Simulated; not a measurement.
ZrBrN: the effect of functional

ZrBrN:

```xyz
6
Lattice="3.6197 0.0000 0.0000 0.0000 4.1193 0.0000 0.0000 0.0000 9.0224" Properties=species:S:1:pos:R:3 pbc="T T T"
Zr    1.8099    0.0000    8.1381
Zr    0.0000    2.0596    0.8842
Br    1.8099    2.0596    2.9761
Br    0.0000    0.0000    6.0463
N     1.8099    2.0596    8.7471
N     0.0000    0.0000    0.2753
```

The cell is a database's computed one.

Alike in all runs:

```yaml
Program: an electronic-structure code
Task: band structure
Potentials_or_basis: all-electron LAPW, scalar-relativistic
Cutoff: 294 eV (chosen from the basis error)
Basis_error_allowed: 0.002 eV/atom
k_mesh: 7 × 7 × 3
Occupations: fermi-dirac, width 0.05 eV
Spin: no spin polarisation
```

```tsv
functional	gap on the mesh (eV)	pressure (GPa)	largest force (eV/Å)
PBEsol	?	?	?
LDA	1.73	-4.5	0.36
r2SCAN	2.21	-0.1	0.04
```

What does the run with functional PBEsol give?

gap on the mesh 1.75 eV; pressure -2.1 GPa; largest force 0.23 eV/Å.

Caveats: this functional lacks dispersion, which binds the layers, so the pressure and a relaxed spacing across them are unreliable (some runs).

Wall times with 6 atoms in the input: LDA band structure, 16 s; PBEsol band structure, 16 s; r2SCAN band structure, 16 s. They ran on 4 threads of Intel Xeon 6975P-C (Granite Rapids). This isn't a like-for-like benchmark. The hosts were shared, so the times are rough. The program was a development build.
